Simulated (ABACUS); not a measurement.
Wanted: an ASE script for an ABACUS 3.10.1 run.

```yaml
Task: relaxation of cell and atoms
Functional: PBE
Potentials_or_basis: PseudoDojo NC SR 0.4.1 PBE standard
Cutoff: 1211 eV
Density_cutoff: 4844 eV
Basis: plane waves
k_mesh: 6 × 6 × 6
Occupations: fermi-dirac, width 0.05 eV
Spin: no spin polarisation
Radial_cutoff_of_the_potentials_pseudo_rcut: 7 bohr
Max_steps_of_the_relaxation: 60
Force_threshold: 0.005 eV/Å
Optimiser: cg
Stress_threshold: 0.2 kbar
SCF_threshold_on_the_density: 1e-08
Max_SCF_steps: 100
Eigensolver: dav
Mixing: broyden
Mixing_share: 0.7
Symmetry_key: 1
```

The structure of InRh lies in InRh.cif:

```cif
data_InRh
_cell_length_a 3.19600000
_cell_length_b 3.19600000
_cell_length_c 3.19600000
_cell_angle_alpha 90.00000000
_cell_angle_beta 90.00000000
_cell_angle_gamma 90.00000000
_space_group_name_H-M_alt 'Pm-3m'
_space_group_name_Hall '-P 4 2 3'
_space_group_IT_number 221
loop_
_space_group_symop_operation_xyz
'x,y,z'
'-x,-y,-z'
'-y,x,z'
'y,-x,-z'
'-x,-y,z'
'x,y,-z'
'y,-x,z'
'-y,x,-z'
'x,-y,-z'
'-x,y,z'
'-y,-x,-z'
'y,x,z'
'-x,y,-z'
'x,-y,z'
'y,x,-z'
'-y,-x,z'
'z,x,y'
'-z,-x,-y'
'z,-y,x'
'-z,y,-x'
'z,-x,-y'
'-z,x,y'
'z,y,-x'
'-z,-y,x'
'-z,x,-y'
'z,-x,y'
'-z,-y,-x'
'z,y,x'
'-z,-x,y'
'z,x,-y'
'-z,y,x'
'z,-y,-x'
'y,z,x'
'-y,-z,-x'
'x,z,-y'
'-x,-z,y'
'-y,z,-x'
'y,-z,x'
'-x,z,y'
'x,-z,-y'
'-y,-z,x'
'y,z,-x'
'-x,-z,-y'
'x,z,y'
'y,-z,-x'
'-y,z,x'
'x,-z,y'
'-x,z,-y'
loop_
_atom_site_label
_atom_site_type_symbol
_atom_site_symmetry_multiplicity
_atom_site_Wyckoff_symbol
_atom_site_fract_x
_atom_site_fract_y
_atom_site_fract_z
_atom_site_occupancy
In1 In 1 b 0.5000000000 0.5000000000 0.5000000000 1
Rh1 Rh 1 a 0.0000000000 0.0000000000 0.0000000000 1
```

These files were run (other wordings do the same):

run_abacus.py

```python
"""ABACUS run from a structure file: ASE reads it, the script writes STRU, KPT and INPUT."""
import re
import subprocess
import spglib
from ase import Atoms
from ase.io import read
from ase.units import Bohr

atoms = read("InRh.cif")
cell, frac, numbers = spglib.standardize_cell((atoms.cell[:], atoms.get_scaled_positions(), atoms.numbers), to_primitive=True, symprec=1e-4)
atoms = Atoms(numbers=numbers, cell=cell, scaled_positions=frac, pbc=True)  # the primitive cell
atoms = atoms[(-atoms.numbers).argsort(kind="stable")]  # ABACUS lists atoms element by element
pseudo = {'In': 'In.upf', 'Rh': 'Rh.upf'}
orbital = {}
magmoms = None
kmesh = [6, 6, 6]
params = {
    'suffix': 'InRh',
    'calculation': 'cell-relax',
    'basis_type': 'pw',
    'pseudo_dir': './',
    'symmetry': 1,
    'dft_functional': 'pbe',
    'ecutwfc': 89,
    'pseudo_rcut': 7,
    'nspin': 1,
    'nbands': 19,
    'ks_solver': 'dav',
    'smearing_method': 'fd',
    'smearing_sigma': 0.00367493,
    'scf_thr': 1e-08,
    'scf_nmax': 100,
    'mixing_type': 'broyden',
    'mixing_beta': 0.7,
    'cal_force': 1,
    'cal_stress': 1,
    'relax_nmax': 60,
    'force_thr_ev': 0.005,
    'relax_method': 'cg',
    'out_stru': 1,
    'stress_thr': 0.2,
    'kpar': 4,
}

symbols = atoms.get_chemical_symbols()
elements = list(dict.fromkeys(symbols))
lines = ["ATOMIC_SPECIES"] + [f"{e} {atoms.get_masses()[symbols.index(e)]:.4f} {pseudo[e]}" for e in elements]
if orbital:
    lines += ["", "NUMERICAL_ORBITAL"] + [orbital[e] for e in elements]
lines += ["", "LATTICE_CONSTANT", f"{1 / Bohr:.10f}", "", "LATTICE_VECTORS"]
lines += [" ".join(f"{x:.10f}" for x in v) for v in atoms.cell]
lines += ["", "ATOMIC_POSITIONS", "Direct"]
for e in elements:
    lines += ["", e, "0.0", str(symbols.count(e))]
    for i, p in enumerate(atoms.get_scaled_positions(wrap=False)):
        if symbols[i] == e:
            mag = "" if magmoms is None else " mag " + " ".join(str(x) for x in (magmoms[i] if isinstance(magmoms[i], list) else [magmoms[i]]))
            lines.append(" ".join(f"{x:.10f}" for x in p) + " 1 1 1" + mag)
open("STRU", "w").write("\n".join(lines) + "\n")
open("KPT", "w").write("K_POINTS\n0\nGamma\n%d %d %d 0 0 0\n" % tuple(kmesh))
open("INPUT", "w").write("INPUT_PARAMETERS\n" + "".join(f"{k:<20s}{v}\n" for k, v in params.items()))

done = subprocess.run(['mpirun', '-np', '4', 'abacus'])
if done.returncode:
    raise SystemExit(done.returncode)
log = open("OUT.InRh/running_cell-relax.log").read()
print("final energy (eV):", re.findall(r"FINAL_ETOT_IS (\S+)", log))
```

Potentials or basis: PseudoDojo NC SR 0.4.1 PBE standard, plane waves.

Launch:

```console
$ OMP_NUM_THREADS=1 python run_abacus.py > log
```

Results of the run:

- Relaxed volume: 16.98 Å³/atom
- Relaxed cell: a = 3.238 Å, b = 3.238 Å, c = 3.238 Å, α = 90.00°, β = 90.00°, γ = 90.00°
- Space group after relaxing (to 0.05 Å): Pm-3m (No. 221)
- Energy gained by relaxing: 13.0 meV/atom
- Ionic steps: 6
- Pressure after relaxing: 0.0 GPa
- Band gap on the k mesh: none (metal or under the smearing width)

It took 17 s on 4 MPI ranks on Intel(R) Xeon(R) 6975P-C (Granite Rapids), on a shared host, peak memory 0.36 GiB a rank.
